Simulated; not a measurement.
The cell is an 18-atom cell of Y4OsBr4 (C2/c) from a materials database; cell and atoms were relaxed with r2SCAN. It is monoclinic, C2/c (No. 15); conventional cell a = 12.655 Å, b = 12.488 Å, c = 6.595 Å, β = 90.8°, 28.95 Å³ an atom. Y is surrounded by 2 Os at 2.90–2.91 Å and 4 Br at 2.97–3.13 Å; Y is surrounded by 2 Os at 2.90–2.91 Å and 4 Br at 2.96–3.12 Å; Os is surrounded by 8 Y at 2.90–2.91 Å and 2 Os at 3.30 Å; Br is surrounded by 4 Y at 2.97–3.12 Å; Br is surrounded by 4 Y at 2.96–3.13 Å.

```yaml
crystal:
  lattice:
    - [6.32740, -6.24401, 0.00557]
    - [6.32740, 6.24401, 0.00557]
    - [-0.09601, 0.00000, 6.59442]
  atoms:
    - { symbol: Y, position: [0.74920, 0.10012, 0.01071] }
    - { symbol: Y, position: [0.10012, 0.74920, 0.51071] }
    - { symbol: Y, position: [0.09800, 0.24941, 0.00982] }
    - { symbol: Y, position: [0.24941, 0.09800, 0.50982] }
    - { symbol: Y, position: [0.90200, 0.75059, 0.99018] }
    - { symbol: Y, position: [0.89988, 0.25080, 0.48929] }
    - { symbol: Y, position: [0.25080, 0.89988, 0.98929] }
    - { symbol: Y, position: [0.75059, 0.90200, 0.49018] }
    - { symbol: Os, position: [0.99460, 0.00540, 0.75000] }
    - { symbol: Os, position: [0.00540, 0.99460, 0.25000] }
    - { symbol: Br, position: [0.57837, 0.18447, 0.40682] }
    - { symbol: Br, position: [0.80917, 0.58357, 0.59505] }
    - { symbol: Br, position: [0.41643, 0.19083, 0.90495] }
    - { symbol: Br, position: [0.19083, 0.41643, 0.40495] }
    - { symbol: Br, position: [0.58357, 0.80917, 0.09505] }
    - { symbol: Br, position: [0.42163, 0.81553, 0.59318] }
    - { symbol: Br, position: [0.18447, 0.57837, 0.90682] }
    - { symbol: Br, position: [0.81553, 0.42163, 0.09318] }
```

The questions ask for values computed with an electronic-structure code on this geometry. The values are computed, non-magnetic, and not measurements.

**Question.** What gap does PBE give, and where are the band edges?

**Answer.** PBE gives an indirect gap of 0.70 eV, from C to Y₂–Γ (0.60 of the way from Y₂); the least direct gap is 0.72 eV at Y₂–Γ (0.60 of the way from Y₂).

**Question.** Estimate the gap with PBE+SOC on 4×4×4.

**Answer.** With PBE+SOC the valence top lies at C and the conduction bottom at k = (0.188, 0.188, 0.010), 0.59 eV higher; the smallest vertical gap, at Y₂–Γ (0.60 of the way from Y₂), is 0.61 eV. The gap differs by -0.11 eV from PBE's.

**Question.** Estimate the gap with r2SCAN on 4×4×4.

**Answer.** r2SCAN gives an indirect gap of 0.93 eV, from C to k = (0.188, 0.188, 0.010); the least direct gap is 0.96 eV at Y₂–Γ (0.60 of the way from Y₂). The gap differs by +0.23 eV from PBE's.

**Question.** What does HSE06 give for the gap (2×2×2 mesh)?

**Answer.** The HSE06 gap is indirect, 1.33 eV (C to k = (0.188, 0.188, 0.010)), below the direct gap of 1.34 eV at Y₂–Γ (0.60 of the way from Y₂). Least and direct gap differ so little that the kind isn't settled. The gap differs by +0.63 eV from PBE's.

**Question.** Estimate the gap with PBE0 on 2×2×2.

**Answer.** The PBE0 gap is indirect, 2.03 eV (C to k = (0.188, 0.188, 0.010)), below the direct gap of 2.05 eV at Y₂–Γ (0.60 of the way from Y₂). Least and direct gap differ so little that the kind isn't settled. The gap differs by +1.33 eV from PBE's.

Only the levels marked +SOC include spin-orbit coupling.

Where an edge lies off the special points, it is a point of the mesh or the k point where a search put PBE's edge or least direct gap, reused for the other functionals, whose own edges may lie a little apart; PBE's own value is read along its path and can be a few hundredths of an eV high.

Coordinates of k points refer to the reciprocal vectors of the primitive cell of the runs.

The meshes of the hybrids are coarse, so their gaps aren't converged to the digits shown.

Time and hardware: 7 timed runs behind this (inputs of 18 atoms) took 11 s to 2.1 min of wall time each (median 49 s), on one NVIDIA H100 GPU, with 4 threads of AMD EPYC 7R13 (Zen 3). Of these: r2SCAN single point, 11 s; PBE band structure, 23 s; PBE relaxation, 49 s; r2SCAN relaxation, 56 s; HSE06 single point, 99 s; PBE0 single point, 2.1 min. The times give a sense of scale, and aren't a controlled comparison. The hosts were shared, so the times are rough. The program was a development build.
